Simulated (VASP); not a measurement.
# CsH (Fm-3m) in VASP: notebook, part 2 of 2

VASP 6.6.1. Earlier steps stand in the parts before.

### 4 Band structure, TB-mBJ, spin-orbit coupling, no magnetisation

File POSCAR:

```
CsH
1.0
    0.0000000000      3.1880000000      3.1880000000
    3.1880000000      0.0000000000      3.1880000000
    3.1880000000      3.1880000000      0.0000000000
Cs H
1 1
Direct
    0.0000000000      0.0000000000      0.0000000000
    0.5000000000      0.5000000000      0.5000000000
```

File INCAR.step1:

```
  ALGO = Normal
  EDIFF = 1E-5
  ENCUT = 520
  GGA = PE
  GGA_COMPAT = False
  ISIF = 2
  ISMEAR = 0
  KPAR = 2
  LASPH = True
  LCHARG = False
  LNONCOLLINEAR = True
  LORBIT = 11
  LREAL = False
  LSORBIT = True
  LWAVE = True
  MAGMOM = 0 0 0 0 0 0
  NELM = 100
  PREC = Accurate
  SIGMA = 0.02
```

File INCAR.step2:

```
  ALGO = Normal
  EDIFF = 1E-7
  ENCUT = 520
  GGA_COMPAT = False
  ISIF = 2
  ISMEAR = 0
  ISTART = 1
  KPAR = 2
  LASPH = True
  LCHARG = False
  LNONCOLLINEAR = True
  LORBIT = 11
  LREAL = False
  LSORBIT = True
  LWAVE = False
  MAGMOM = 0 0 0 0 0 0
  METAGGA = MBJ
  NELM = 100
  PREC = Accurate
  SIGMA = 0.02
```

File KPOINTS:

```
k-points
0
Gamma
  6 6 6
```

File KPOINTS_OPT:

```
path GXWKGLUWLK,UX
15
line-mode
reciprocal
 0.0000000000  0.0000000000  0.0000000000  G
 0.5000000000  0.0000000000  0.5000000000  X

 0.5000000000  0.0000000000  0.5000000000  X
 0.5000000000  0.2500000000  0.7500000000  W

 0.5000000000  0.2500000000  0.7500000000  W
 0.3750000000  0.3750000000  0.7500000000  K

 0.3750000000  0.3750000000  0.7500000000  K
 0.0000000000  0.0000000000  0.0000000000  G

 0.0000000000  0.0000000000  0.0000000000  G
 0.5000000000  0.5000000000  0.5000000000  L

 0.5000000000  0.5000000000  0.5000000000  L
 0.6250000000  0.2500000000  0.6250000000  U

 0.6250000000  0.2500000000  0.6250000000  U
 0.5000000000  0.2500000000  0.7500000000  W

 0.5000000000  0.2500000000  0.7500000000  W
 0.5000000000  0.5000000000  0.5000000000  L

 0.5000000000  0.5000000000  0.5000000000  L
 0.3750000000  0.3750000000  0.7500000000  K

 0.6250000000  0.2500000000  0.6250000000  U
 0.5000000000  0.0000000000  0.5000000000  X
```

Potentials or basis: VASP PAW PBE potentials, release 64 (Cs_sv, H).

The run is started by

```console
> cat potpaw_PBE.64/Cs_sv/POTCAR potpaw_PBE.64/H/POTCAR > POTCAR
> cp INCAR.step1 INCAR
> mpirun -np 2 vasp_ncl > vasp.out
> cp INCAR.step2 INCAR
> mpirun -np 2 vasp_ncl > vasp.out
```

OUTCAR:

```text
EDIFF = 1E-7
   ENCUT = 520
   ISIF = 2
   ISMEAR = 0
   ISTART = 1
   LASPH = True
   LNONCOLLINEAR = True
   LORBIT = 11
   LREAL = False
   LSORBIT = True
   METAGGA = MBJ
   NELM = 100
   PREC = Accurate

 ion  position               nearest neighbor table
   1  0.000  0.000  0.000-
   2  0.500  0.500  0.500-

  LATTYP: Found a face centered cubic cell.
 ALAT       =     6.3760000000

  Lattice vectors:

 A1 = (   0.0000000000,   3.1880000000,   3.1880000000)
 A2 = (   3.1880000000,   0.0000000000,   3.1880000000)
 A3 = (   3.1880000000,   3.1880000000,   0.0000000000)

Analysis of symmetry for initial positions (statically):
=====================================================================
 Subroutine PRICEL returns:
 Original cell was already a primitive cell.

 Routine SETGRP: Setting up the symmetry group for a
 face centered cubic supercell.

 Subroutine GETGRP returns: Found 48 space group operations
 (whereof 48 operations were pure point group operations)
 out of a pool of 48 trial point group operations.
[... 565 lines left out ...]
     0.0000000     0.0000000     0.0000000     0.0000000     0.0000000     0.0000000     0.0000000
     0.0000000     0.0000000     0.0000000     0.0000000     0.0000000     0.0000000     0.0000000
     0.0000000     0.0000000     0.0000000     0.0000000     0.0000000     0.0000000     0.0000000
     0.0000000     0.0000000     0.0000000     0.0000000     0.0000000     0.0000000     0.0000000
     0.0000000     0.0000000     0.0000000     0.0000000     0.0000000     0.0000000     0.0000000
     0.0000000     0.0000000     0.0000000     0.0000000     0.0000000     0.0000000     0.0000000

 Ion:    2  E_soc:     -0.0000000
 l=   1
     0.0000000    -0.0000000    -0.0000000
    -0.0000000     0.0000000    -0.0000000
    -0.0000000    -0.0000000     0.0000000
 l=   2
     0.0000000     0.0000000     0.0000000     0.0000000     0.0000000
     0.0000000     0.0000000     0.0000000     0.0000000     0.0000000
     0.0000000     0.0000000     0.0000000     0.0000000     0.0000000
     0.0000000     0.0000000     0.0000000     0.0000000     0.0000000
     0.0000000     0.0000000     0.0000000     0.0000000     0.0000000
 l=   3
     0.0000000     0.0000000     0.0000000     0.0000000     0.0000000     0.0000000     0.0000000
     0.0000000     0.0000000     0.0000000     0.0000000     0.0000000     0.0000000     0.0000000
     0.0000000     0.0000000     0.0000000     0.0000000     0.0000000     0.0000000     0.0000000
     0.0000000     0.0000000     0.0000000     0.0000000     0.0000000     0.0000000     0.0000000
     0.0000000     0.0000000     0.0000000     0.0000000     0.0000000     0.0000000     0.0000000
     0.0000000     0.0000000     0.0000000     0.0000000     0.0000000     0.0000000     0.0000000
     0.0000000     0.0000000     0.0000000     0.0000000     0.0000000     0.0000000     0.0000000

 total charge

# of ion       s       p       d       tot
------------------------------------------
    1        2.424   4.962   0.029   7.414
    2        0.583   0.000   0.000   0.584
--------------------------------------------------
tot          3.008   4.962   0.029   7.998

 magnetization (x)

# of ion       s       p       d       tot
------------------------------------------
    1        0.000   0.000  -0.000  -0.000
    2        0.000   0.000   0.000   0.000
--------------------------------------------------
tot          0.000   0.000  -0.000  -0.000

 magnetization (y)

# of ion       s       p       d       tot
------------------------------------------
    1       -0.000   0.000   0.000   0.000
    2        0.000   0.000   0.000   0.000
--------------------------------------------------
tot         -0.000   0.000   0.000   0.000

 magnetization (z)

# of ion       s       p       d       tot
------------------------------------------
    1        0.000   0.000  -0.000  -0.000
    2        0.000   0.000   0.000   0.000
--------------------------------------------------
tot          0.000   0.000  -0.000  -0.000
```

OUTCAR.step1:

```text
EDIFF = 1E-5
   ENCUT = 520
   GGA = PE
   ISIF = 2
   ISMEAR = 0
   LASPH = True
   LNONCOLLINEAR = True
   LORBIT = 11
[... 635 lines left out ...]
tot          0.000   0.000   0.000   0.000

 magnetization (y)

# of ion       s       p       d       tot
------------------------------------------
    1        0.000   0.000   0.000   0.000
    2       -0.000   0.000   0.000  -0.000
--------------------------------------------------
tot         -0.000   0.000   0.000  -0.000

 magnetization (z)

# of ion       s       p       d       tot
------------------------------------------
    1       -0.000  -0.000   0.000  -0.000
    2        0.000   0.000   0.000   0.000
--------------------------------------------------
tot         -0.000  -0.000   0.000  -0.000
```

It took 5.3 min on 2 MPI ranks of AMD EPYC 9R45 (Zen 5), shared host; peak memory 0.43 GiB.

Results:

| Quantity | Value |
| --- | --- |
| Valence electrons inside the program's atomic spheres | Cs 7.41; H 0.58 |

Caveat: the PAW data sets were made with another functional, which shifts forces and pressure a little.

### 5 Equation of state, LDA, 27.40 Å³/atom (a relaxed cell with its volume scaled by 0.96)

File INCAR:

```
SYSTEM = CsH
ALGO     = Normal         ! electronic algorithm
EDIFF    = 1E-7           ! SCF threshold, eV
ENCUT    = 520            ! plane-wave cutoff, eV
ISIF     = 2              ! what is computed and relaxed
ISMEAR   = 0              ! smearing method
LASPH    = .True.         ! aspherical terms in the spheres
LCHARG   = .False.        ! write CHGCAR
LREAL    = .False.        ! projectors in reciprocal space
LWAVE    = .False.        ! write WAVECAR
NELM     = 100            ! most SCF steps
PREC     = Accurate       ! precision mode
SIGMA    = 0.02           ! smearing width, eV
```

File KPOINTS:

```
k-points
0
Gamma
  6 6 6
  0 0 0
```

File POSCAR:

```
CsH                                     
1.0
   -0.0000000000      3.0146192001      3.0146192001
    3.0146192001     -0.0000000000      3.0146192001
    3.0146192001      3.0146192001      0.0000000000
  Cs              H             
     1     1
Direct
     0.0000000000000000    0.0000000000000000    0.0000000000000000
     0.5000000000000000    0.5000000000000000    0.5000000000000000
```

Potentials or basis: VASP PAW LDA potentials, release 64 (Cs_sv, H).

The run is started by

```console
> cat potpaw_LDA.64/Cs_sv/POTCAR potpaw_LDA.64/H/POTCAR > POTCAR
> mpirun -np 1 vasp_std > vasp.out
```

Run time: 5.1 s. Hardware: 1 thread of Intel Xeon Platinum 8259CL at 2.50GHz (Skylake/Cascade Lake), shared host; peak memory 0.15 GiB.

The run converged. Its results:

| Item | Value |
| --- | --- |
| Free energy | -4.9195 eV |
| Pressure | 0.5 GPa |
| Band gap on the k mesh | 1.66 eV, direct |

Caveat: spin-orbit coupling is left out, which moves the levels of the heavy elements.

### 6 Equation of state, LDA, 27.97 Å³/atom (a relaxed cell with its volume scaled by 0.98)

INCAR is that of step 5.

KPOINTS is that of step 5.

File POSCAR:

```
CsH                                     
1.0
   -0.0000000000      3.0354103343      3.0354103343
    3.0354103343     -0.0000000000      3.0354103343
    3.0354103343      3.0354103343      0.0000000000
  Cs              H             
     1     1
Direct
     0.0000000000000000    0.0000000000000000    0.0000000000000000
     0.5000000000000000    0.5000000000000000    0.5000000000000000
```

Potentials or basis: VASP PAW LDA potentials, release 64 (Cs_sv, H).

The run is started by

```console
> cat potpaw_LDA.64/Cs_sv/POTCAR potpaw_LDA.64/H/POTCAR > POTCAR
> mpirun -np 1 vasp_std > vasp.out
```

It took 5.1 s on 1 thread of Intel Xeon Platinum 8259CL at 2.50GHz (Skylake/Cascade Lake), shared host; peak memory 0.15 GiB.

It converged, with:

```yaml
Free_energy: -4.9224 eV
Pressure: 0.2 GPa
Band_gap_on_the_k_mesh: 1.70 eV, direct
```

Caveat: spin-orbit coupling is left out, which moves the levels of the heavy elements.

### 7 Equation of state, LDA, 28.54 Å³/atom

INCAR is that of step 6.

KPOINTS is that of step 6.

File POSCAR:

```
CsH                                     
1.0
   -0.0000000000      3.0559204857      3.0559204857
    3.0559204857     -0.0000000000      3.0559204857
    3.0559204857      3.0559204857      0.0000000000
  Cs              H             
     1     1
Direct
     0.0000000000000000    0.0000000000000000    0.0000000000000000
     0.5000000000000000    0.5000000000000000    0.5000000000000000
```

The run is started by

```console
> cat potpaw_LDA.64/Cs_sv/POTCAR potpaw_LDA.64/H/POTCAR > POTCAR
> mpirun -np 1 vasp_std > vasp.out
```

Wall time 5.2 s (1 thread of Intel Xeon Platinum 8259CL at 2.50GHz (Skylake/Cascade Lake), shared host); peak memory 0.15 GiB.

It converged, with:

```yaml
Free_energy: -4.9234 eV
Pressure: 0.0 GPa
Band_gap_on_the_k_mesh: 1.74 eV, direct
```

Caveat: spin-orbit coupling is left out, which moves the levels of the heavy elements.

### 8 Equation of state, LDA, 29.11 Å³/atom (a relaxed cell with its volume scaled by 1.02)

INCAR is that of step 7.

KPOINTS is that of step 7.

File POSCAR:

```
CsH                                     
1.0
   -0.0000000000      3.0761589596      3.0761589596
    3.0761589596     -0.0000000000      3.0761589596
    3.0761589596      3.0761589596      0.0000000000
  Cs              H             
     1     1
Direct
     0.0000000000000000    0.0000000000000000    0.0000000000000000
     0.5000000000000000    0.5000000000000000    0.5000000000000000
```

The run is started by

```console
> cat potpaw_LDA.64/Cs_sv/POTCAR potpaw_LDA.64/H/POTCAR > POTCAR
> mpirun -np 1 vasp_std > vasp.out
```

It took 5.2 s on 1 thread of Intel Xeon Platinum 8259CL at 2.50GHz (Skylake/Cascade Lake), shared host; peak memory 0.15 GiB.

The run converged. Its results:

| Property | Result |
| --- | --- |
| Free energy | -4.9226 eV |
| Pressure | -0.3 GPa |
| Band gap on the k mesh | 1.77 eV, direct |

Caveat: spin-orbit coupling is left out, which moves the levels of the heavy elements.

### 9 Equation of state, LDA, 29.68 Å³/atom (a relaxed cell with its volume scaled by 1.04)

INCAR is that of step 8.

KPOINTS is that of step 8.

File POSCAR:

```
CsH                                     
1.0
   -0.0000000000      3.0961345775      3.0961345775
    3.0961345775     -0.0000000000      3.0961345775
    3.0961345775      3.0961345775      0.0000000000
  Cs              H             
     1     1
Direct
     0.0000000000000000    0.0000000000000000    0.0000000000000000
     0.5000000000000000    0.5000000000000000    0.5000000000000000
```

Potentials or basis: VASP PAW LDA potentials, release 64 (Cs_sv, H).

The run is started by

```console
> cat potpaw_LDA.64/Cs_sv/POTCAR potpaw_LDA.64/H/POTCAR > POTCAR
> mpirun -np 1 vasp_std > vasp.out
```

Wall time 8.6 s (1 thread of Intel Xeon Platinum 8259CL at 2.50GHz (Skylake/Cascade Lake), shared host); peak memory 0.17 GiB.

It converged, with:

```yaml
Free_energy: -4.9203 eV
Pressure: -0.5 GPa
Band_gap_on_the_k_mesh: 1.80 eV, direct
```

Caveat: spin-orbit coupling is left out, which moves the levels of the heavy elements.

### 10 Equation of state, LDA

This run uses another cell than the first one, of 28.54 Å³/atom, 0.881 times its volume.

No new run: the results of the series are fitted here.

Results:

```yaml
Equilibrium_volume: 28.57 Å³/atom
Bulk_modulus: 12.0 GPa
Pressure_derivative_of_the_bulk_modulus: "3.4 (rough: it moves with the points fitted)"
```

Energy against volume, from the lowest point:
```
volume (Å³/atom)  energy (meV/atom)
          27.397               1.94
          27.967               0.50
          28.538               0.00
          29.109               0.37
          29.680               1.52
```

### 11 Summary

| task | level | potentials or basis | spin | cell | further INCAR settings | pressure (GPa) |
| --- | --- | --- | --- | --- | --- | --- |
| band structure | LDA | VASP PAW LDA potentials, release 64 (Cs_sv, H) | SOC, no magnetisation | Fm-3m, 32.4 Å³/atom | ALGO = Fast; EDIFF = 1e-07 | -1.2 |
| band structure | r2SCAN | VASP PAW PBE potentials, release 64 (Cs_sv, H) | SOC, no magnetisation | Fm-3m, 32.4 Å³/atom | ALGO = Normal; EDIFF = 1e-07 | 0.0 |
| band structure | TB-mBJ | VASP PAW PBE potentials, release 64 (Cs_sv, H) | SOC, no magnetisation | Fm-3m, 32.4 Å³/atom | ALGO = Normal; EDIFF = 1e-07 | - |
| equation of state | LDA | VASP PAW LDA potentials, release 64 (Cs_sv, H) | off | Fm-3m, 28.54 Å³/atom | ALGO = Normal; EDIFF = 1e-07 | - |

Alike in all rows: k mesh 6 × 6 × 6; cutoff (eV) 520; smearing gaussian 0.02 eV.

Caveats: the PAW data sets were made with another functional, which shifts forces and pressure a little (some runs).

Total energies depend on the potentials used, so only differences within one code and one set of settings carry meaning.
